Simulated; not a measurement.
# ZrPt₃: hydrostatic pressure series

Method: DFT PBEsol, scalar-relativistic, plane waves, PAW. Settings: 420 eV cutoff, 10×10×10 k-mesh, Gaussian smearing of 0.10 eV, no spin polarisation.

The relaxed crystal:

```yaml
crystal:
  lattice:
    - [3.99702, 0.00000, 0.00000]
    - [0.00000, 3.99702, 0.00000]
    - [0.00000, 0.00000, 3.99702]
  atoms:
    - { symbol: Zr, position: [0.00000, 0.00000, 0.00000] }
    - { symbol: Pt, position: [0.00000, 0.50000, 0.50000] }
    - { symbol: Pt, position: [0.50000, 0.00000, 0.50000] }
    - { symbol: Pt, position: [0.50000, 0.50000, 0.00000] }
```

Cell and atoms are relaxed at each pressure within the symmetry of the start, at zero temperature, so transitions that lower the symmetry aren't seen. The k-mesh given is that at zero pressure and may differ at others. a, b and c are the lengths of the cell vectors above.

Spin–orbit coupling is left out, which can shift energies with elements as heavy as these.

Pressures computed: -3, 3, 8, 15, 30, 60 GPa.

Problem. At which pressure does the cell have a = 3.927, b = 3.927 and c = 3.927 Å?

Solution. About 15 GPa, where V/V0 = 0.948.

Run times: 7 of the runs behind this (inputs of 4 atoms) needed 26 to 39 s of wall time each (median 35 s), on one thread of Arm Neoverse V1 or Arm Neoverse V2. Of these: PBEsol cell relaxation, 35 s. The hosts were shared, and the program was a development build.
